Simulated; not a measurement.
SiC: Ti on a Si site

All numbers below come from DFT PBE, scalar-relativistic, plane waves, PAW. Settings: 420 eV cutoff, 2×2×2 k-mesh, shifted by half a step, Gaussian smearing of 0.01 eV, collinear spin.

Host crystal, relaxed:

```
CELL_PARAMETERS angstrom
3.09412 0.00000 0.00000
-1.54706 2.67959 0.00000
0.00000 0.00000 10.12934
ATOMIC_POSITIONS crystal
Si 0.66667 0.33333 0.93784
Si 0.33333 0.66667 0.43784
Si 0.00000 0.00000 0.68790
Si 0.00000 0.00000 0.18790
C 0.66667 0.33333 0.74981
C 0.33333 0.66667 0.24981
C 0.00000 0.00000 0.50045
C 0.00000 0.00000 0.00045
```

Supercell of 64 atoms, rows in host cell vectors: 1 -2 0; -3 -2 0; 0 0 -1. Atoms relax at the host's cell from a start displaced at random by 0.06 Å near the defect, so other minima may exist. The cell is small, so energies carry finite-size errors of tenths of an eV. The host's Kohn–Sham gap is 2.22 eV.

Starting moments were lost in some runs.

Defect: Ti on a Si site at (0.667, 0.333, 0.938) of the host cell, charge 0.

**Question.** Give the relaxed supercell.

**Answer.**
```
CELL_PARAMETERS angstrom
6.18824 -5.35917 0.00000
-6.18824 -5.35917 0.00000
0.00000 0.00000 -10.12934
ATOMIC_POSITIONS crystal
Ti 0.66651 0.66642 0.06206
Si 0.28910 0.53982 0.06194
Si 0.91749 0.41610 0.06208
Si 0.53991 0.28902 0.06193
Si 0.16631 0.16623 0.06204
Si 0.79239 0.04404 0.06202
Si 0.41617 0.91739 0.06207
Si 0.04414 0.79228 0.06202
Si 0.45830 0.70826 0.56206
Si 0.08440 0.58281 0.56190
Si 0.70836 0.45821 0.56205
Si 0.33227 0.33218 0.56186
Si 0.95796 0.20807 0.56196
Si 0.58290 0.08430 0.56190
Si 0.20816 0.95785 0.56196
Si 0.83355 0.83346 0.56209
Si 0.25024 0.74974 0.31191
Si 0.87649 0.62472 0.31347
Si 0.49863 0.49855 0.31334
Si 0.12459 0.37437 0.31199
Si 0.74987 0.25019 0.31191
Si 0.37445 0.12452 0.31199
Si 0.00005 0.99993 0.31194
Si 0.62482 0.87638 0.31345
Si 0.87662 0.62477 0.81043
Si 0.49859 0.49850 0.81040
Si 0.12459 0.37424 0.81199
Si 0.74971 0.25028 0.81212
Si 0.37431 0.12449 0.81198
Si 0.99991 0.99981 0.81207
Si 0.62486 0.87652 0.81041
Si 0.25038 0.74961 0.81213
C 0.66662 0.66653 0.25986
C 0.29109 0.54099 0.25018
C 0.91667 0.41667 0.25016
C 0.54108 0.29101 0.25018
C 0.16644 0.16636 0.24993
C 0.79170 0.04200 0.25021
C 0.41675 0.91658 0.25016
C 0.04208 0.79160 0.25020
C 0.45851 0.70826 0.74996
C 0.08480 0.58270 0.74908
C 0.70836 0.45841 0.74995
C 0.33196 0.33186 0.74896
C 0.95777 0.20796 0.75002
C 0.58278 0.08470 0.74908
C 0.20804 0.95767 0.75002
C 0.83347 0.83338 0.74992
C 0.25030 0.74979 0.49914
C 0.87618 0.62479 0.50066
C 0.49898 0.49889 0.50058
C 0.12458 0.37436 0.49909
C 0.74989 0.25020 0.49914
C 0.37445 0.12448 0.49910
C 0.99996 0.99987 0.49931
C 0.62488 0.87608 0.50065
C 0.88732 0.62324 0.99595
C 0.48991 0.48981 0.99591
C 0.12355 0.37285 0.99943
C 0.74994 0.25169 0.99961
C 0.37294 0.12347 0.99943
C 0.00002 0.99992 0.99951
C 0.62333 0.88723 0.99597
C 0.25178 0.74984 0.99961
```
Around the defect: 1 C at 2.00 Å, 3 C at 2.01 Å. The run ended with a moment of 0.00 μB, which may not be the ground spin state.

Cost: 3 runs of about 46 core-minutes in all, on Arm Neoverse V2 (shared hosts).